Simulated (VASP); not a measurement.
The system is BPO4.

```
P O B
1.0
    -2.16600    2.16600    3.32000
     2.16600   -2.16600    3.32000
     2.16600    2.16600   -3.32000
P O B
1 4 1
Direct
  0.00000 0.00000 0.00000
  0.00700 0.60900 0.87800
  0.87100 0.99300 0.60200
  0.73100 0.12900 0.12200
  0.39100 0.26900 0.39800
  0.75000 0.25000 0.50000
```

| Property | Result |
| --- | --- |
| Program | VASP 6.6.1 |
| Task | relaxation of cell and atoms |
| Functional | PBE |
| Dispersion | D4 |
| Potentials or basis | VASP PAW PBE potentials, release 64 (P, O, B) |
| Cutoff | 600 eV |
| k mesh | 9 × 9 × 9 |
| Occupations | fermi-dirac, width 0.05 eV |
| Spin | no spin polarisation |

At the start: pressure 5.0 GPa; volume 10.38 Å³/atom.

Problem. How do energy, volume and symmetry change on relaxing?

Solution. Over 21 steps the energy falls by 15.5 meV/atom and the volume is 10.56 Å³/atom (+1.7 %); space group I-4 (No. 82, to 0.05 Å).

Step by step:
```
step  energy change (eV)  largest force (eV/Å)  pressure (GPa)  volume (Å³)
   1              0.0000                1.4364            4.95        62.30
   2              0.1761                2.7613           -1.91        65.24
   3             -0.0828                0.3399            1.90        63.32
   4             -0.0829                0.3225            1.94        63.30
   5             -0.0800                0.3617           -3.20        64.50
   6             -0.0896                0.1291           -0.46        63.84
   7             -0.0919                0.0631           -0.27        63.76
   8             -0.0927                0.0209           -0.09        63.68
   9             -0.0927                0.0192           -0.09        63.68
  10             -0.0928                0.0319           -0.03        63.63
  11             -0.0928                0.0247           -0.05        63.64
  12             -0.0928                0.0217            0.00        63.60
  13             -0.0929                0.0237            0.15        63.49
  14             -0.0928                0.0520            0.47        63.28
  15             -0.0929                0.0290            0.25        63.44
  16             -0.0929                0.0270            0.22        63.43
  17             -0.0930                0.0202            0.17        63.40
  18             -0.0930                0.0075            0.06        63.34
  19             -0.0930                0.0051            0.04        63.32
  20             -0.0930                0.0055            0.04        63.33
  21             -0.0931                0.0040            0.03        63.33
```

Final structure:
```
P O B
1.0
    -2.17464    2.17464    3.34813
     2.17464   -2.17464    3.34813
     2.17464    2.17464   -3.34813
P O B
1 4 1
Direct
  0.00000 0.00000 0.00000
  0.01540 0.61405 0.88331
  0.86791 0.98460 0.59865
  0.73074 0.13209 0.11669
  0.38595 0.26926 0.40135
  0.75000 0.25000 0.50000
```

Run time: the PBE+D4 cell relaxation behind this (6 atoms in its input) took 13 min (wall time) on one MPI rank of Intel Xeon 6975P-C (Granite Rapids). Command: `mpirun -np 1 vasp_std > vasp.out`. The host was shared, so the time is rough.
